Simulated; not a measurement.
# AlP: stress in a strained cell

Aim: deform AlP (x and y strained by +3 %, z held) and compute stress, forces and field gradients with LAPW, PAW and all-electron datasets made for the crystal.

The COD entry's cell or inner coordinates are ideal or old and differ from later refinements, so a difference from it is no clean test against experiment.

Method: DFT PBE, scalar-relativistic.

### 1 The starting structure

It takes space group F-43m (No. 216, cubic). The conventional cell has a = 5.451 Å, b = 5.451 Å, c = 5.451 Å, α = 90.00°, β = 90.00°, γ = 90.00°. Al (site symmetry -43m) has 4 P at 2.36 Å in its first shell of neighbours. P (site symmetry -43m) is surrounded by 4 Al at 2.36 Å.

Coordinates:

```cif
data_structure
_symmetry_space_group_name_H-M 'P 1'
_symmetry_Int_Tables_number 1
_cell_length_a 3.8544
_cell_length_b 3.8544
_cell_length_c 3.8544
_cell_angle_alpha 60.000
_cell_angle_beta 60.000
_cell_angle_gamma 60.000
_cell_volume 40.49
loop_
_atom_site_label
_atom_site_type_symbol
_atom_site_fract_x
_atom_site_fract_y
_atom_site_fract_z
_atom_site_occupancy
Al1 Al 0.00000 0.00000 0.00000 1
P1 P 0.75000 0.75000 0.75000 1
```

Atoms are numbered in the order of the input: Al1, P2.

### 2 After the deformation

Space group F-43m before, I-4m2 after.

### 3 Full-potential LAPW

input.yaml

```yaml
crystal:
  lattice:
    - [0.0, 2.807265, 2.7255]
    - [2.807265, 0.0, 2.7255]
    - [2.807265, 2.807265, 0.0]
  atoms:
    - { symbol: Al, position: [0.0, 0.0, 0.0] }
    - { symbol: P, position: [0.75, 0.75, 0.75] }
kpoints:
  mp_grid: { grid: [12, 12, 12] }
scf:
  occupations: { method: fermi_dirac, width: 0.03 }
hamiltonian:
  xc: pbe
  pseudopotentials: { kind: all_electron, lapw: { basis_error: 0.0005 } }
output:
  forces: true
  stress: true
  eigenvalues: true
```

Run with:

```console
$ dft run input.yaml --threads 1 --pin off --max-ram 2048MiB --backend cpu --events-out ev --progress --plain --runs-dir out
```

### 4 Frozen-core PAW

Edit input.yaml of step 3 so:

```diff
@@ -14,3 +14,3 @@
   xc: pbe
-  pseudopotentials: { kind: all_electron, lapw: { basis_error: 0.0005 } }
+  pseudopotentials: { kind: paw }
 output:
@@ -19 +19,6 @@
   eigenvalues: true
+  efg: { contact_densities: true }
+  write_density: true
+  write_potential: true
+  elf: true
+  volumetric_format: npy
```

### 5 All-electron PAW on datasets made for the crystal

Edit input.yaml of step 4 so:

```diff
@@ -14,3 +14,3 @@
   xc: pbe
-  pseudopotentials: { kind: paw }
+  pseudopotentials: { kind: all_electron, datasets: crystal }
 output:
@@ -20,5 +20 @@
   efg: { contact_densities: true }
-  write_density: true
-  write_potential: true
-  elf: true
-  volumetric_format: npy
```

(Steps that only read results are left out.)

**Question.** What will these runs give? Wanted: pressure; largest shear or deviatoric stress.

The runs gave:

| quantity | value |
| --- | --- |
| pressure | LAPW -2.24, PAW -2.22, crystal datasets -2.25 GPa |
| largest shear or deviatoric stress (LAPW) | 1.21 GPa |

What this shows: The largest part of the stress beyond the pressure is 1.21 GPa in size, in the zz component; the atoms are carried along and not relaxed. No run of the undeformed cell stands beside it, so pressure and stress hold what the given cell had before the change, as far as its symmetry allows. PAW: stress within 0.03 GPa of LAPW. Crystal datasets: stress within 0.01 GPa of LAPW.

Timing: 3 timed runs behind this (inputs of 2 atoms) took 7.4 to 25 s of wall time each, on one thread of Arm Neoverse V2. The hosts were shared, and the program was a development build.
